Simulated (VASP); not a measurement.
# GaP, self-consistent run: which settings are enough?

GaP, P1 (no. 1), 2 atoms in the cell. PBE; PAW potentials Ga_d, P (PBE set). VASP 6.6.1. The atoms are moved at random off their ideal places.

Wanted: energy within 1 meV/atom; forces within 0.005 eV/Å; pressure within 0.1 GPa.

POSCAR:
```
GaP
1.0
    0.0000000000      2.7252500000      2.7252500000
    2.7252500000      0.0000000000      2.7252500000
    2.7252500000      2.7252500000      0.0000000000
Ga P
1 1
Direct
   -0.0072580000      0.0042610000      0.0006400000
    0.7428600000      0.7497580000      0.7530010000
```

## FFT grids and symmetry tolerance typed by hand

| FFT grids and symmetry tolerance typed by hand | Energy less reference (meV/atom) | Forces, largest deviation (eV/Å) | Pressure (GPa) | SCF iterations |
|---|---|---|---|---|
| default | 0.0 | 0.0000 | 2.41 | 14 |
| NGX, NGY, NGZ = 36, 36, 36 | 0.0 | 0.0003 | 2.41 | 14 |
| NGX, NGY, NGZ = 22, 22, 22 | 0.0 | 0.0008 | 2.41 | 14 |
| NGX, NGY, NGZ = 18, 18, 18 | 0.0 | 0.0020 | 2.41 | 14 |
| NGX, NGY, NGZ = 16, 16, 16 | -0.7 | 0.0012 | 2.45 | 14 |
| NGXF, NGYF, NGZF = 40, 40, 40 | 0.0 | 0.0010 | 2.41 | 14 |
| NGXF, NGYF, NGZF = 80, 80, 80 | 0.0 | 0.0003 | 2.41 | 14 |
| SYMPREC = 0.001 | 0.1 | 0.0049 | 2.41 | 14 |
| SYMPREC = 1e-08 | 0.0 | 0.0000 | 2.41 | 14 |
| EWALD_CUTOFF = 2.0 | -1845.7 | 0.1079 | -27.55 | 14 |
| EWALD_CUTOFF = 8.0 | 0.0 | 0.0000 | 2.41 | 14 |

Chosen: NGX, NGY, NGZ = 18, 18, 18; it ran faster than the first row here, though the host's load varied.

## The input

INCAR:
```
SYSTEM = GaP
ALGO = Normal ; EDIFF = 1E-7
ENCUT = 450 ; ISIF = 2
ISMEAR = 0 ; LASPH = .True.
LCHARG = .False. ; LREAL = .False.
LWAVE = .False. ; NELM = 100
NGX = 18 ; NGY = 18
NGZ = 18 ; PREC = Accurate
SIGMA = 0.02
```

KPOINTS:
```
k-points
0
Gamma
  7 7 7
```

Commands:
```
cat potpaw_PBE.64/Ga_d/POTCAR potpaw_PBE.64/P/POTCAR > POTCAR
mpirun -np 1 vasp_std > vasp.out
```

The chosen input took VASP 6.6.1 24 s on 1 core (Intel Xeon Platinum 8488C (Sapphire Rapids)), a shared host.

## An input that fails: an FFT grid typed too coarse

It runs to its end, but against the unchanged starting input it is off by 84.0 meV/atom in the energy, 0.0103 eV/Å in the forces, 2.62 GPa in the pressure.

Changes against the starting input:
```
+ NGX = 10
+ NGY = 10
+ NGZ = 10
```
